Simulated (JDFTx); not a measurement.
Wanted: the native input for a JDFTx 1.7.0 (patched build) run.

```yaml
Task: single point
Functional: PBEsol
Potentials_or_basis: PseudoDojo-SR-PBEsol-0.4.1-standard with smoothed tails
Cutoff: 1143 eV
Density_cutoff: 9143 eV
k_mesh: 10 × 10 × 12
Occupations: fermi-dirac, width 0.05 eV
Spin: no spin polarisation
Local_potential_set_to_-Z/r_beyond: 6 bohr
Bands: 10
Density_cutoff_over_wavefunction_cutoff: 8
Max_SCF_steps: 100
SCF_threshold_on_the_energy: 1e-09 Ha
Solver_of_the_electrons: scf
Further_solve_for_the_empty_bands: yes
```

Crystal: LiO.

```
CELL_PARAMETERS angstrom
2.67161 0.00000 0.00000
0.00000 2.67161 0.00000
0.00000 0.00000 2.13188
ATOMIC_POSITIONS crystal
O 0.50000 0.50000 0.50000
Li 0.00000 0.00000 0.00000
```

The cell comes from a database or a generator and needn't be the stable form of this composition.

The input as run:

LiO.in

```
lattice \
    5.0486036529     0.0000000000     0.0000000000 \
    0.0000000000     5.0486036529     0.0000000000 \
    0.0000000000     0.0000000000     4.0286731100
coords-type Lattice
ion O      0.5000000000     0.5000000000     0.5000000000 1
ion Li     0.0000000000     0.0000000000     0.0000000000 1

ion-species pseudo/O.upf
ion-species pseudo/Li.upf
elec-cutoff 42 336
elec-ex-corr gga-PBEsol
kpoint-folding 10 10 12
elec-smearing Fermi 0.0018374661
elec-n-bands 10
electronic-SCF nIterations 100 energyDiffThreshold 1e-09
electronic-minimize nIterations 30 energyDiffThreshold 1e-7
converge-empty-states yes
forces-output-coords Cartesian

dump-name run.$VAR
dump End Ecomponents EigStats BandEigs Kpoints Forces Stress
```

Potentials or basis: PseudoDojo-SR-PBEsol-0.4.1-standard with smoothed tails.

Run with:

```console
$ jdftx -c 1 -i LiO.in -o LiO.out
```

It gave:

```yaml
Pressure: -5.8 GPa
Band_gap_on_the_k_mesh: none (metal or under the smearing width)
Loewdin_charges: O -0.68; Li +0.75 e
```

Caveat: an odd number of electrons without spin polarisation forces a metal; a magnetic or distorted state may lie lower.

Run time: 40 s on 1 thread of Intel(R) Xeon(R) 6975P-C (Granite Rapids) (shared host), peak memory 0.13 GiB.
